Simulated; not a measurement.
**Band structure of YSe**

```
Y Se
1.0
     0.00000    2.87500    2.87500
     2.87500    0.00000    2.87500
     2.87500    2.87500    0.00000
Y Se
1 1
Direct
  0.00000 0.00000 0.00000
  0.50000 0.50000 0.50000
```

Atoms are numbered in the order listed.

The cell is COD entry 1527462, as deposited and not checked against the literature; nothing was relaxed.

Spin polarisation is left out, and whether a magnetic state lies lower isn't shown here.

Method: DFT, PBE, all-electron LAPW, scalar-relativistic.

Numerical set-up: a Γ-centred 7×7×7 k mesh, Fermi–Dirac smearing of 0.03 eV, basis error target 0.25 meV/atom, no spin polarisation.

Points in fractions of the reciprocal vectors of this cell: Γ (0, 0, 0), X (0.5, 0, 0.5), U (0.625, 0.25, 0.625), K (0.375, 0.375, 0.75), L (0.5, 0.5, 0.5), W (0.5, 0.25, 0.75). The path joins them by straight lines in the order Γ–X–U–K–Γ–L–W–X; legs that retrace an earlier one aren't tabulated. Energies are in eV from the Fermi level.

Question: Metal or insulator at this level of theory?

Answer: No gap opens: metallic or semimetallic.

Question: Tabulate bands 25 to 30, counted from the lowest band of the run, along the path.

Answer: 
```csv
k (1/Å),point,band 25,band 26,band 27,band 28,band 29,band 30
0.00,Γ,-3.16,-3.16,-0.32,-0.32,-0.32,0.44
0.27,,-3.46,-3.46,-0.72,0.43,0.43,0.58
0.55,,-3.84,-3.84,-1.46,0.93,1.36,1.90
0.82,,-4.00,-4.00,-2.03,1.34,2.17,2.87
1.09,X,-4.02,-4.02,-2.23,1.52,2.34,3.01
1.19,,-4.20,-4.07,-2.07,1.63,2.47,2.97
1.29,,-4.59,-4.20,-1.70,1.95,2.77,2.86
1.38,,-5.05,-4.37,-1.21,2.44,2.68,2.73
1.48,U,-5.41,-4.55,-0.65,2.44,2.51,2.71
1.65,,-5.29,-4.73,-0.11,1.69,2.59,2.82
1.81,,-5.16,-4.91,0.73,0.77,2.58,2.91
1.98,,-5.29,-4.73,-0.11,1.69,2.59,2.82
2.15,K,-5.41,-4.55,-0.65,2.44,2.51,2.71
2.44,,-5.01,-4.88,1.39,1.50,1.57,2.01
2.73,,-4.64,-4.34,0.56,0.59,1.21,1.77
3.02,,-3.84,-3.56,-0.09,-0.09,0.32,0.66
3.31,Γ,-3.16,-3.16,-0.32,-0.32,-0.32,0.44
3.54,,-3.59,-3.59,-0.18,-0.05,-0.05,1.12
3.78,,-4.30,-4.30,0.08,0.63,0.63,2.64
4.02,,-4.81,-4.81,0.73,1.56,1.56,3.22
4.25,L,-4.99,-4.99,1.58,2.14,2.14,2.21
4.45,,-5.02,-4.94,1.21,1.84,2.26,2.72
4.64,,-5.09,-4.87,0.88,1.19,2.51,3.20
4.83,,-5.16,-4.91,0.73,0.77,2.58,2.91
5.03,W,-5.19,-5.19,0.70,0.70,2.15,2.73
5.16,,-5.12,-4.92,-0.29,1.64,2.07,2.81
5.30,,-4.72,-4.58,-1.20,1.90,2.41,2.95
5.44,,-4.25,-4.22,-1.92,1.69,2.63,2.87
5.57,X,-4.02,-4.02,-2.23,1.52,2.34,3.01
```

The run behind this (2 atoms in its input) needed 13 s on one thread (processor not recorded). The program was a development build.
